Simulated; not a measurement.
Working through the band gap under exact exchange of KI, space group Pm-3m

With the program, Python API.

At the Python prompt:
```pycon
>>> import dft as az
>>> import numpy as np
>>> from tabulate import tabulate
>>> def count_gap(report):
...     # lowest empty less highest filled band, counting bands; zero where they overlap
...     return max(report.get("gap_by_band_count_ev") or 0.0, 0.0)
...
>>> structure = (
...     az.Lattice.from_parameters(4.291197, 4.291197, 4.291197, alpha=90.0, beta=90.0, gamma=90.0)
...     .atom("K", (0.0, 0.0, 0.0))
...     .atom("I", (0.5, 0.5, 0.5))
... )
>>> [site.symbol for site in structure.resolved().sites]
['K', 'I']
>>> base = structure.calculation()
>>> base = base.basis(470)
>>> base = base.kpoints(4)
>>> base = base.occupations("fixed")
>>> base = base.scf(tolerance=0.1)
>>> base = base.band_table()
>>> rows = []
>>> for value in ["lda", "hse06", "pbe0"]:
...     r = base.functional(value).run(threads=1, backend="cpu").report
...     width = r["fermi_energy_ev"] - min(e for e in r["eigenvalues_ev"][0] if e > r["fermi_energy_ev"] - 10)
...     rows.append((value, count_gap(r), width, r.get("hybrid", {}).get("n_outer", 0), r["n_iterations"]))
...
>>> print(tabulate(rows, headers=["functional", "gap by band count eV", "E_F less lowest level within 10 eV (first k)", "exchange loops", "iterations"], floatfmt=".4f", tablefmt="github"))
| functional   |   gap by band count eV |   E_F less lowest level within 10 eV (first k) |   exchange loops |   iterations |
|--------------|------------------------|------------------------------------------------|------------------|--------------|
| lda          |                 2.9798 |                                         0.3695 |                0 |            6 |
| hse06        |                 4.3096 |                                         0.3915 |                2 |           10 |
| pbe0         |                 4.9895 |                                         0.3991 |                2 |           11 |
```

Notes:
- The input holds a mistake (the SCF tolerance is far too loose), so what it prints is no property of KI.
- Under fixed occupations the level called the Fermi level is the highest filled one on the SCF mesh; off the mesh a filled band can lie a little above it.
- The structure comes from a database of computed cells and needn't be a stable or known phase.
- Gaps and levels are Kohn-Sham values on a finite set of k-points, without spin-orbit coupling.
- Gaps are read on a coarse mesh, so the true band edges can lie between its points. Spin-orbit coupling is left out, which matters for heavy elements.
- Finished in 37 s on 1 thread of Arm Neoverse V2, with other jobs on the host, peak memory 1.4 GiB.
